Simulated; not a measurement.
**NaNiO₂ (C2/m)**

Level of theory: DFT r2SCAN, scalar-relativistic, plane waves, PAW.

Cutoff 500 eV; k points 14×14×8 on the computed 4-atom cell (Γ-centred); Gaussian smearing, width 0.01 eV; collinear spin from starting moments 0 0.92 0 0 μB.

The structure is relaxed at this level of theory with its symmetry kept. Whether it is the stable form of this composition wasn't checked.

```cif
data_structure
_symmetry_space_group_name_H-M 'C2/m'
_symmetry_Int_Tables_number 12
_cell_length_a 5.3346
_cell_length_b 2.8230
_cell_length_c 5.5530
_cell_angle_alpha 90.000
_cell_angle_beta 110.855
_cell_angle_gamma 90.000
_cell_volume 78.15
loop_
_atom_site_label
_atom_site_type_symbol
_atom_site_symmetry_multiplicity
_atom_site_Wyckoff_symbol
_atom_site_fract_x
_atom_site_fract_y
_atom_site_fract_z
_atom_site_occupancy
Na1 Na 2 d 0.00000 0.50000 0.50000 1
Ni1 Ni 2 a 0.00000 0.00000 0.00000 1
O1 O 4 i 0.28653 0.00000 0.80359 1
```

Question: Formation energy from the elements' standard states (uncorrected)?

Answer: -1.403 eV/atom.

Question: Generalised Kohn–Sham band gap?

Answer: 0.21 eV.

Question: Löwdin character of the top 1 eV of the valence band?

Answer: O 2p 53 %, Ni 3d 44 %.

Question: Löwdin character of the lowest 1 eV of the conduction band?

Answer: O 2p 50 %, Ni 3d 45 %.

Question: Bader charges (e)?

Answer: Na (1 in the cell) 0.86, Ni (1 in the cell) 1.41, O (2 in the cell) -1.13.

Question: Total moment?

Answer: 1.00 μB per cell.

Question: Site moments (μB; atoms counted from 1 over the whole cell)?

Answer: Ni (atom 2) 0.83, O (atom 3) 0.06, O (atom 4) 0.06.

The state reached may not be the lowest one. The cell holds one magnetic atom, so it can only be ferromagnetic; an antiferromagnetic order may lie lower.

Only this magnetic start was tried.

Time and hardware: 3 timed runs behind this took 5.4 s to 4.6 min of wall time each, on one thread of Arm Neoverse V2 (where recorded). Launch command of the longest: `dft run input.yaml --threads 1 --pin off --max-ram 2560MiB --backend cpu --events-out ev --progress --plain --runs-dir out`. Some hosts were shared with other jobs. The program was a development build.
